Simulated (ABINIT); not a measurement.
Input of an ABINIT 10.8.3 (patched build) run:

File run.abi:

```
pp_dirpath "./"
pseudos "Mo_ONCV_PBE-1.2.upf, Ge_ONCV_PBE-1.2.upf"

acell 3*1.0 Angstrom
rprim
    -1.6600964644     1.6600964644     4.0931896642
     1.6600964644    -1.6600964644     4.0931896642
     1.6600964644     1.6600964644    -4.0931896642
ntypat 2
znucl 42 32
natom 3
typat 1 2 2
xcart
     0.0000000000     0.0000000000     0.0000000000
     0.0000000000     0.0000000000     5.2339037690
     0.0000000000     0.0000000000    10.2361111140

ecut 22.0

kptopt 1
ngkpt 11 11 11
nshiftk 1
shiftk 0.0 0.0 0.0

ixc 11

nband 26
occopt 3
tsmear 0.05 eV

nstep 100
tolvrs 1.0e-10

iomode 3
prtwf 0
prtden 0
prteig 0
prtebands 0
enunit 2
```

Potentials or basis: SG15 NC PBE v1.2.

Command:

```console
$ abinit run.abi > log 2>&1
```

Task: What does it give for the largest force?

Result: 0.117 eV/Å.

Task: Predict the band gap on the k mesh.

Result: None (metal or under the smearing width).

Task: What does it give for the pressure?

Result: 4.2 GPa.

Forces on the atoms (eV/Å):
```
Mo   0.000  0.000  0.000
Ge   0.000  0.000 -0.117
Ge   0.000  0.000  0.117
```

Time and hardware: the PBE single point behind this (3 atoms in its input) took 3.5 min on one thread of Arm Neoverse V2. The host was shared, so the time is rough.
